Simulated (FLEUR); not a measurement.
# RbVF3 (Pm-3m) in FLEUR: single point with PBE

Aim: the single point of RbVF3 with PBE.

Program: FLEUR MaX-R8.1 (later development tree). These are calculated values, not measurements. Logs are shortened: lines on timing, memory, paths and dates and some standing lists are left out, and cuts for length are marked.

**1. The crystal as given**

The structure is cubic, space group Pm-3m (No. 221). The conventional cell has a = 4.182 Å, b = 4.182 Å, c = 4.182 Å, α = 90.00°, β = 90.00°, γ = 90.00°. Rb (site symmetry m-3m) is surrounded by 12 F at 2.96 Å. V (site symmetry m-3m) is surrounded by 6 F at 2.09 Å. F (site symmetry 4/mmm) has 2 V at 2.09 Å as nearest neighbours.

**2. Single point, PBE, collinear spin, ferromagnetic start**

inp.xml reads:

```xml
<?xml version="1.0" encoding="UTF-8" standalone="no"?>
<fleurInput fleurInputVersion="0.39">
   <comment>
      RbVF3                                                                                               
   </comment>
   <calculationSetup>
      <cutoffs Kmax="4.83" Gmax="15.0" GmaxXC="15.0" numbands="0"/>
      <scfLoop itmax="60" minDistance="0.00001" maxIterBroyd="15" imix="Anderson" alpha="0.05" precondParam="0.0" spinf="2.0" sdNocoIR="T"/>
      <coreElectrons ctail="T" frcor="F" kcrel="0" coretail_lmax="0"/>
      <xcFunctional name="pbe" relativisticCorrections="F"/>
      <magnetism jspins="2"/>
      <soc l_soc="F" theta="0.0" phi="0.0" spav="F"/>
      <expertModes spex="0" secvar="F"/>
      <geometryOptimization l_f="T" forcealpha="1.0" forcemix="BFGS" epsdisp="0.0005" epsforce="0.0002"/>
      <ldaU l_linMix="F" mixParam="0.05" spinf="1.0"/>
   </calculationSetup>
   <cell>
      <bzIntegration valenceElectrons="43.0" mode="hist" fermiSmearingEnergy="0.00183747">
         <kPointListSelection listName="default-1"/>
         <!-- k-points included here -->
         <xi:include xmlns:xi="http://www.w3.org/2001/XInclude" href="kpts.xml"> </xi:include>
      </bzIntegration>
      <!-- symmetry operations included here -->
      <xi:include xmlns:xi="http://www.w3.org/2001/XInclude" href="sym.xml"> </xi:include>
      <bulkLattice scale="1.0">
         <bravaisMatrix>
            <row-1>    7.9028346530772007     0.0000000000000000     0.0000000000000000</row-1>
            <row-2>    0.0000000000000000     7.9028346530772007     0.0000000000000000</row-2>
            <row-3>    0.0000000000000000     0.0000000000000000     7.9028346530772007</row-3>
         </bravaisMatrix>
      </bulkLattice>
   </cell>
   <atomSpecies>
      <species name="Rubidium (Rb)" element="Rb" atomicNumber="37">
         <mtSphere radius="2.66" gridPoints="879" logIncrement="0.014"/>
         <atomicCutoffs lmax="10" lnonsphr="10"/>
[... 30 lines left out ...]
         <atomicCutoffs lmax="8" lnonsphr="8"/>
         <electronConfig flipSpins="F">
            <coreConfig>(1s1/2)</coreConfig>
            <valenceConfig>(2s1/2) (2p1/2) (2p3/2)</valenceConfig>
            <stateOccupation state="(2p1/2)" spinUp="0.833333" spinDown="0.833333"/>
            <stateOccupation state="(2p3/2)" spinUp="1.666667" spinDown="1.666667"/>
         </electronConfig>
         <energyParameters s="2" p="2" d="3" f="4"/>
         <lo type="SCLO" l="0" n="2" eDeriv="2"/>
         <lo type="SCLO" l="1" n="2" eDeriv="2"/>
         <lo type="SCLO" l="2" n="3" eDeriv="2"/>
      </species>
   </atomSpecies>
   <atomGroups>
      <atomGroup species="Rubidium (Rb)">
         <relPos label="                   1">.0000000000 .0000000000 .0000000000</relPos>
         <force calculate="T" relaxXYZ="TTT"/>
      </atomGroup>
      <atomGroup species="Vanadium (3.502">
         <relPos label="                   2">1.000/2.000 1.000/2.000 1.000/2.000</relPos>
         <force calculate="T" relaxXYZ="TTT"/>
      </atomGroup>
      <atomGroup species="Fluorine (F)">
         <relPos label="                   3">1.000/2.000 .0000000000 1.000/2.000</relPos>
         <relPos label="                   4">.0000000000 1.000/2.000 1.000/2.000</relPos>
         <relPos label="                   5">1.000/2.000 1.000/2.000 .0000000000</relPos>
         <force calculate="T" relaxXYZ="TTT"/>
      </atomGroup>
   </atomGroups>
   <output dos="F" band="F" slice="F">
      <checks vchk="F" cdinf="F"/>
      <bandDOS minEnergy="-.5*Htr" maxEnergy="0.5*Htr" sigma="0.015" storeEVData="T"/>
      <vacuumDOS vacdos="F" integ="F" star="F" nstars="0" locx1="0.0" locy1="0.0" locx2="0.0" locy2="0.0" nstm="0" tworkf="0.0"/>
      <unfoldingBand unfoldBand="F" supercellX="1" supercellY="1" supercellZ="1"/>
      <plotting iplot="0" polar="F">
         <plot TwoD="T" vec1="  1.0  0.0  0.0" vec2="  0.0  1.0  0.0" vec3="  0.0  0.0  1.0" zero="  0.0  0.0  0.0" file="plot"/>
      </plotting>
      <chargeDensitySlicing numkpt="0" minEigenval="0.0" maxEigenval="0.0" nnne="0" pallst="F"/>
      <specialOutput eonly="F"/>
      <moessbauerParams electricFieldGradient="T" isomerShift="T" coreHyperfine="T" valenceHyperfine="T"/>
      <magneticCircularDichroism mcd="F" energyLo="-10.0" energyUp="0.0"/>
   </output>
  <!-- We include the file relax.xml here to enable relaxations (see documentation) -->
  <xi:include xmlns:xi="http://www.w3.org/2001/XInclude" href="relax.xml"> <xi:fallback/> </xi:include>
</fleurInput>
```

crystal.txt reads:

```
RbVF3
&input cartesian=F /
4.1820000000  0.0000000000  0.0000000000
0.0000000000  4.1820000000  0.0000000000
0.0000000000  0.0000000000  4.1820000000
1.8897261246
1.0 1.0 1.0

5
37 0.0000000000  0.0000000000  0.0000000000
23 0.5000000000  0.5000000000  0.5000000000 : 3.502
9 0.5000000000  0.0000000000  0.5000000000
9 0.0000000000  0.5000000000  0.5000000000
9 0.5000000000  0.5000000000  0.0000000000

&kpt div1=7 div2=7 div3=7 gamma=T /
```

Potentials or basis: all-electron, FLAPW.

Run with:

```
inpgen -f crystal.txt -profile fastHighL
# inp.xml edited to the form shown
fleur_MPI
```

The program printed:

```text
Welcome to FLEUR        (www.flapw.de)
      MaX-Release 8.1          (www.max-centre.eu)

 ========== k-point set info ==========
 Selected k-point list: default-1
 k-point list type: mesh
 7 x 7 x 7
 Number of k points: 20

 ------------Calculation Setup---------------------------
 Number of MPI-tasks      :            1
 Number of PE/node        :            1
 Number of OMP-threads    :            1
 Most efficient MPI parallelization for:
           1           2           4           5          10          20
 Additional eigenvalue parallelization possible
 Number of basis functions:         1122
 Approximate size of matrices (H+S) per k-point:         0.019 GB
 --------------------------------------------------------
 Iteration:     1   Distance:      18.15023697 me/bohr^3
 Iteration:     2   Distance:      16.19356066 me/bohr^3
 Iteration:     3   Distance:       8.49706728 me/bohr^3
 Iteration:     4   Distance:       7.59726038 me/bohr^3
 Iteration:     5   Distance:       4.89163772 me/bohr^3
 Iteration:     6   Distance:       1.85913548 me/bohr^3
 Iteration:     7   Distance:       0.71630543 me/bohr^3
 Iteration:     8   Distance:       0.33096056 me/bohr^3
 Iteration:     9   Distance:       0.12490058 me/bohr^3
 Iteration:    10   Distance:       0.04717086 me/bohr^3
 Iteration:    11   Distance:       0.02442267 me/bohr^3
 Iteration:    12   Distance:       0.01053857 me/bohr^3
 Iteration:    13   Distance:       0.00718825 me/bohr^3
 Iteration:    14   Distance:       0.00087032 me/bohr^3
 Iteration:    15   Distance:       0.00085539 me/bohr^3
 Iteration:    16   Distance:       0.00074699 me/bohr^3
 Iteration:    17   Distance:       0.00037482 me/bohr^3
 Iteration:    18   Distance:       0.00011286 me/bohr^3
 Iteration:    19   Distance:       0.00003822 me/bohr^3
 Iteration:    20   Distance:       0.00001337 me/bohr^3
 Iteration:    21   Distance:       0.00001174 me/bohr^3
 Iteration:    22   Distance:       0.00000338 me/bohr^3

 ********************************************************************
 Run finished successfully
 Stop message:
   Structural relaxation: Done
 ********************************************************************
```

It took 12 min on 1 thread of Arm Neoverse V2, shared host; peak memory 0.13 GiB.

Results:

```yaml
Free_energy: -115123.6991 eV
Band_gap_on_the_k_mesh: 0.87 eV, indirect (least direct gap 1.21 eV)
Net_moment: 3.00 μB per cell
Site_moments: Rb +0.01; V +2.44; F +0.03 μB
Valence_electrons_inside_the_program's_atomic_spheres: Rb 7.51; V 10.76; F 6.12 (radii Rb 2.66, V 2.03, F 1.55 bohr)
```

Core levels (eV from the Fermi level):
| atom | levels |
| --- | --- |
| 1 Rb | 1s1/2 -15024.0, 2s1/2 -2003.0, 2p1/2 -1816.3, 2p3/2 -1755.5, 3s1/2 -293.8, 3p1/2 -226.9, 3p3/2 -217.7, 3d3/2 -100.7, 3d5/2 -99.2 |
| 2 V | 1s1/2 -5357.3, 2s1/2 -596.3, 2p1/2 -501.4, 2p3/2 -494.3 |
| 3 F | 1s1/2 -656.9 |
| 4 F | 1s1/2 -656.9 |
| 5 F | 1s1/2 -656.9 |

Caveat: an odd mesh through Γ misses points on the zone boundary, where band edges often lie.
